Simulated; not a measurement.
Crystal: Hg4Pt.

```
Hg Pt
1.0
    -3.10005    3.10005    3.10005
     3.10005   -3.10005    3.10005
     3.10005    3.10005   -3.10005
Hg Pt
4 1
Cartesian
  1.5500 -1.5500 1.5500
  1.5500 1.5500 -1.5500
  -1.5500 1.5500 1.5500
  1.5500 1.5500 1.5500
  0.0000 0.0000 0.0000
```

| Quantity | Value |
| --- | --- |
| Program | unnamed code |
| Task | single point |
| Functional | PBE |
| Potentials or basis | built-in PAW |
| Cutoff | 420 eV (not typed: the program's choice for these potentials) |
| k mesh | 6 × 6 × 6 |
| Occupations | fermi-dirac, width 0.05 eV |
| Spin | no spin polarisation |

On this cell: pressure 6.2 GPa; largest force zero by symmetry; band gap on the k mesh none (metal or under the smearing width).

The same run follows on a disturbed copy (atoms moved at random, drawn with an rms of 0.05 Å):

```
Hg Pt
1.0
    -3.10005    3.10005    3.10005
     3.10005   -3.10005    3.10005
     3.10005    3.10005   -3.10005
Hg Pt
4 1
Direct
  0.00070 0.50313 0.99499
  0.00594 0.00538 0.49736
  0.48483 0.99985 0.98586
  0.50042 0.49651 0.49800
  0.00167 0.99077 0.99568
```

Q: What changes?

A: The energy (extrapolated to zero smearing) moves by +18.2 meV/atom; pressure 6.6 GPa; largest force 1.492 eV/Å; band gap on the k mesh none (metal or under the smearing width).

Forces on the atoms (eV/Å):
```
Hg  -0.494  0.533 -0.590
Hg   0.166 -0.054 -0.235
Hg  -0.667  0.791  0.710
Hg   0.022 -0.143  0.028
Pt   0.972 -1.128  0.088
```

Stress tensor (GPa, compression positive):
```
 6.60 -0.27 -0.14
-0.27  6.61  0.06
-0.14  0.06  6.73
```

Time and hardware: of two timed runs behind this (PBE single point; inputs of 5 atoms), the shorter needed 4.1 s of wall time and the longer 35 s, on 2 threads of Arm Neoverse V1. Launch command: `dft run input.yaml --threads 2 --pin off --max-ram 5120MiB --backend cpu --events-out ev --progress --plain --runs-dir out`. The hosts were shared, and the program was a development build.
